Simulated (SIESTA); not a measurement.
In2Te3 in SIESTA: the effect of functional

Crystal: In2Te3.

```
Te In
1.0
    -2.23709    6.70678    3.22436
     2.23709   -6.70678    3.22436
     2.23709    6.70678   -3.22436
Te In
3 2
Direct
  0.37098 0.02343 0.34755
  0.97318 0.97318 0.00000
  0.67588 0.02343 0.65245
  0.07875 0.24005 0.83869
  0.40136 0.24005 0.16131
```

The cell is a database's computed one.

Alike in all runs:

```yaml
Program: SIESTA 5.4.2
Task: band structure
Basis: DZP (energy shift 0.003 Ry; two zetas on semicore shells)
Grid_cutoff: 500 Ry
Energy_shift: 0.003 Ry
k_mesh: 7 × 7 × 7
Occupations: fermi-dirac, width 0.05 eV
Spin: no spin polarisation
```

| functional | potentials or basis | pressure (GPa) | largest force (eV/Å) |
| --- | --- | --- | --- |
| AM05 | PseudoDojo 0.4 standard (PBEsol files) | -1.2 | 0.05 |
| BLYP | PseudoDojo 0.4 standard (PBE files) | ? | ? |
| vdW-DF-cx | PseudoDojo 0.4 standard (PBE files) | -1.2 | 0.15 |

What does the run with functional BLYP give?

Pressure 2.4 GPa; largest force 0.36 eV/Å.

Caveats: the potentials were made for another functional, which shifts forces and pressure; the basis of atomic orbitals isn't converged, which shifts pressures, moduli and gaps.

Wall time of the runs with 5 atoms in the input: BLYP band structure, 94 s; AM05 band structure, 96 s; vdW-DF-cx band structure, 2.5 min. They ran on one thread of Intel Xeon 6975P-C (Granite Rapids). Launch command: `siesta < In2Te3.fdf > In2Te3.out 2>&1`. Each time covers all that its run computed. The hosts were shared, so the times are rough.
